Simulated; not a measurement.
**Epitaxial strain in Al₃Cu₂: moduli and critical thickness**

All numbers below come from DFT r2SCAN, scalar-relativistic, plane waves, PAW. (500 eV cutoff, 12×12×8 k-mesh, Gaussian smearing of 0.10 eV, no spin polarisation)

Reference structure (relaxed):

```xyz
5
Lattice="4.1018 0.0000 0.0000 -2.0509 3.5523 0.0000 0.0000 0.0000 4.9899" Properties=species:S:1:pos:R:3 pbc="T T T"
Al    0.0000    0.0000    0.0000
Al    0.0000    2.3682    1.7473
Al    2.0509    1.1841    3.2425
Cu    0.0000    2.3682    4.1923
Cu    2.0509    1.1841    0.7975
```

The a-b plane is strained alike in both directions, as on a substrate, while c and the atoms relax within the symmetry that the strain leaves. Stress is positive in compression; energies are free energies at the smearing used, per atom. In a metal the modulus and the response of c depend on the k mesh and the smearing, and in simple metals such as Al they can be off by tens of per cent.

```
strain (%) c (Å)  σ in plane (GPa)  ΔE (meV/atom)
      -3.0  5.0605              9.51          25.17
      -2.0  5.0298              6.26          11.07
      -1.0  5.0067              3.06           2.72
      +0.0  4.9899             -0.01           0.00
      +1.0  4.9736             -2.74           2.56
      +2.0  4.9556             -5.08           9.78
      +3.0  4.9383             -7.11          21.05
```

Get the biaxial modulus twice, from the stresses and from the energies of the innermost pair.

From stress: M = −Δσ/Δε = (3.06 − (-2.74)) / 0.020 = 290 GPa. Two in-plane directions each store σε/2, so the energy density is Mε²: M = (mean ΔE)/(V ε²) = 2.64 meV / (14.541 Å³ × 0.010²) × 0.16022 GPa Å³/meV = 291 GPa. The two agree.

How well does Mε², with M from the stresses, predict the outermost points?

23.7 meV predicted against 25.2 computed at -3.0 %; 23.7 meV predicted against 21.1 computed at +3.0 %. Compression costs more than stretching, the usual sign of bonds that stiffen as they shorten.

How does c respond, and up to what thickness can a film with 1 % or 2 % misfit stay coherent on a thick substrate?

c answers with ε_c = −0.33 ε. In an isotropic solid that ratio is 2ν/(1 − ν), so ν = r/(2 + r) = 0.14. A film of thickness h stores Mε²h per area, 29.0 mJ/m² per nm at 1 %. The Matthews–Blakeslee balance for pure edge misfit dislocations, h = b/(8πf(1 + ν)) × (ln(h/b) + 1), with b taken as the in-plane vector a = 4.10 Å, solved by iteration, gives 5.0 nm at f = 1 % and 1.8 nm at 2 %. This is an isotropic estimate in which the moduli cancel; the real Burgers vector, glide system, anisotropy and slow kinetics can shift it by a factor of a few, mostly upward.

The in-plane stiffness falls steadily from compression to tension: every successive step in strain changes the stress by less than the one before. The small response of c means that biaxial strain here is largely a volume change, since the axis recovers only a minor part of the change in basal area. Compression therefore raises the electron density and pushes the ion cores together, with the filled Cu 3d shell probably adding to the repulsion, while stretching weakens the metallic Al–Cu bonding. This accounts for the asymmetry in both stress and energy.

The response of c is itself uneven, with c lengthening faster towards the largest compression but showing no steady trend under tension, so a single Poisson ratio describes only the region near equilibrium. In a trigonal crystal, that ratio reflects the coupling between the basal plane and c relative to the stiffness along c, and its low value is not in itself evidence of directional covalent bonding. The smooth energy curve does not show that the strained films are stable against symmetry-breaking distortions or decomposition into neighbouring Al–Cu phases.

Wall times with 5 atoms in the input, where recorded: r2SCAN single point, 60 s on one thread of AMD EPYC 7R43 (Zen 3); r2SCAN cell relaxation (6 runs), 2.2 to 4.1 min each on one thread of Intel Xeon at 2.7 GHz. Launch command: `dft run input.yaml --threads 1 --pin off --max-ram 2560MiB --backend cpu --events-out ev --progress --plain --runs-dir out`. This isn't a like-for-like benchmark. The hosts were shared, so the times are rough. The program was a development build.
